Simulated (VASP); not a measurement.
The system is RbCl.

```
CELL_PARAMETERS angstrom
3.74000 0.00000 0.00000
0.00000 3.74000 0.00000
0.00000 0.00000 3.74000
ATOMIC_POSITIONS crystal
Rb 0.00000 0.00000 0.00000
Cl 0.50000 0.50000 0.50000
```

Measurements of this composition are mostly on another form, of space group No. 225.

- Program: VASP 6.6.1
- Task: relaxation of cell and atoms
- Functional: PBE
- Potentials or basis: VASP PAW PBE potentials, release 64 (Rb_sv, Cl)
- Cutoff: 600 eV
- k mesh: 6 × 6 × 6
- Occupations: gaussian, width 0.02 eV
- Spin: no spin polarisation

At the start: pressure 5.6 GPa; volume 26.16 Å³/atom.

How do energy, volume and symmetry change on relaxing?

Over 5 steps the energy falls by 84.8 meV/atom and the volume is 32.01 Å³/atom (+22.4 %); space group Pm-3m (No. 221, to 0.05 Å).

Step by step:
| step | energy change (eV) | largest force (eV/Å) | pressure (GPa) | volume (Å³) |
| --- | --- | --- | --- | --- |
| 1 | 0.0000 | 0.0000 | 5.62 | 52.31 |
| 2 | -0.1500 | 0.0000 | 1.48 | 59.57 |
| 3 | -0.1609 | 0.0000 | -0.77 | 67.54 |
| 4 | -0.1694 | 0.0000 | -0.12 | 64.50 |
| 5 | -0.1695 | 0.0000 | 0.02 | 64.02 |

Final structure:
```cif
data_structure
_symmetry_space_group_name_H-M 'P 1'
_symmetry_Int_Tables_number 1
_cell_length_a 4.0004
_cell_length_b 4.0004
_cell_length_c 4.0004
_cell_angle_alpha 90.000
_cell_angle_beta 90.000
_cell_angle_gamma 90.000
_cell_volume 64.02
loop_
_atom_site_label
_atom_site_type_symbol
_atom_site_fract_x
_atom_site_fract_y
_atom_site_fract_z
_atom_site_occupancy
Rb1 Rb 0.00000 0.00000 0.00000 1
Cl1 Cl 0.50000 0.50000 0.50000 1
```

Caveat: the volume moved by over 15 % at a fixed basis, so the end points are rough; the volume moved by +22 % from the deposited cell, more than functionals usually miss.

Time and hardware: the PBE cell relaxation behind this (2 atoms in its input) took 36 s on one MPI rank of Intel Xeon Platinum 8488C (Sapphire Rapids). Command: `mpirun -np 1 vasp_std > vasp.out`. The host was shared with other jobs, which can slow a run.
